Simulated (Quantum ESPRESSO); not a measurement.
## TiTeS under changes of volume

One of the cells (24.461 Å³/atom); the others are scaled copies at fixed shape and fractional positions:

```
Te Ti S
1.0
     3.60350    0.00000    0.00000
    -1.80175    3.12072    0.00000
     0.00000    0.00000    6.52559
Te Ti S
1 1 1
Direct
  0.00000 0.00000 0.74701
  0.33333 0.66667 0.03327
  0.66667 0.33333 0.21972
```

The cell comes from a database or a generator and needn't be the stable form of this composition.

```yaml
Program: Quantum ESPRESSO 7.5
Functional: r2SCAN
Potentials_or_basis: SG15 PBE 1.2
Cutoff: 952 eV
Density_cutoff: 3810 eV
k_mesh: 6 × 6 × 3
Occupations: fermi-dirac, width 0.05 eV
Spin: no spin polarisation
```

```csv
volume (Å³/atom),energy over the lowest point (meV/atom),pressure (GPa),largest force (eV/Å)
22.994,?,?,?
23.483,7.97,3.1,0.464
23.972,1.40,1.3,0.251
24.461,0.00,-0.3,0.113
24.950,3.28,-1.8,0.234
25.440,10.78,-3.1,0.398
25.929,22.09,-4.3,0.555
```

Q: What does the run at 22.994 Å³/atom give?

A: Energy over the lowest point 20.26 meV/atom; pressure 5.0 GPa; largest force 0.691 eV/Å.

Worked out: A Birch-Murnaghan fit of order 3 (a polynomial in V^(-2/3)) to the other rows has its minimum at 24.36 Å³/atom with B0 = V·E''(V) = 78 GPa and B' = 4.1 at fixed shape and positions, which overstates the stiffness. It gives 20.27 meV/atom at 22.994 Å³/atom, against the run's 20.26, and -dE/dV = 5.0 GPa, against 5.0.

Energies are extrapolated to zero smearing.

Caveats: the potentials were made for another functional, which shifts forces and pressure.

Time and hardware: 7 timed runs behind this (r2SCAN single point; inputs of 3 atoms) took 4 to 5.3 min of wall time each (median 4.4 min), on 2 MPI ranks of Arm Neoverse V2. Launch command: `OMP_NUM_THREADS=1 mpirun -n 2 pw.x -nk 2 -in pw.in > pw.out`. The hosts were shared, so the times are rough.
